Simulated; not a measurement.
# HfTe$_{2}$: what symmetry allows forces and stress to be

```xyz
3
Lattice="4.1111 0.0000 0.0000 -2.0555 3.5603 0.0000 0.0000 0.0000 7.4524" Properties=species:S:1:pos:R:3 pbc="T T T"
Hf    0.0000    0.0000   -0.0561
Te    0.0000    2.3735    1.7507
Te    2.0555    1.1868    5.7578
```

These are results of DFT PBE, scalar-relativistic, plane waves, PAW, not measurements.

Plane waves to 420 eV, a k mesh through Γ of 12×12×6 on the computed 3-atom cell and Gaussian smearing (0.10 eV); no spin polarisation.

This distorted cell has space group P3m1, with 6 operations.

**Question.** Without a calculation: in which directions can each atom feel a force?

**Answer.** A force must be left unchanged by every operation that keeps its atom in place, so it lies in the space that those operations leave fixed. Atoms that the group maps onto each other feel forces of one size.
```csv
atom,site symmetry,operations at the site,equivalent to atom,allowed force (Cartesian)
Hf1,3m.,6,1,"along (0.00, 0.00, 1.00)"
Te2,3m.,6,2,"along (0.00, 0.00, 1.00)"
Te3,3m.,6,3,"along (0.00, 0.00, 1.00)"
```

That leaves 3 independent force components of 9, tied by 1 condition that the forces sum to zero, so 2 remain. A relaxation in this cell that keeps the symmetry moves the atoms in these directions alone.

**Question.** And the stress tensor?

**Answer.** It must be invariant under the point group, which leaves 2 independent components: yz, xz, xy vanish; xx = yy.

**Question.** Do the computed values obey this?

**Answer.** Yes. Forces (eV/Å):
```
Hf1  0.000  0.000  0.849
Te2  0.000  0.000 -0.503
Te3  0.000  0.000 -0.346
```

Stress (GPa, compression positive, xx yy zz yz xz xy): -2.30 -2.30 -0.64 0.00 0.00 0.00. The program imposes the same operations on density, forces and stress, so this confirms the analysis and is no independent test of the calculation.

Spin–orbit coupling is left out, which can shift energies with elements as heavy as these. The cell holds layers, and where no dispersion correction was added their binding is poorly described.

Timing: the PBE single point behind this (3 atoms in its input) needed 45 s (wall time) on one thread (processor not recorded). Command: `dft run input.yaml --threads 1 --pin off --max-ram 1331MiB --backend cpu --events-out ev --progress --plain --runs-dir out`. The program was a development build.
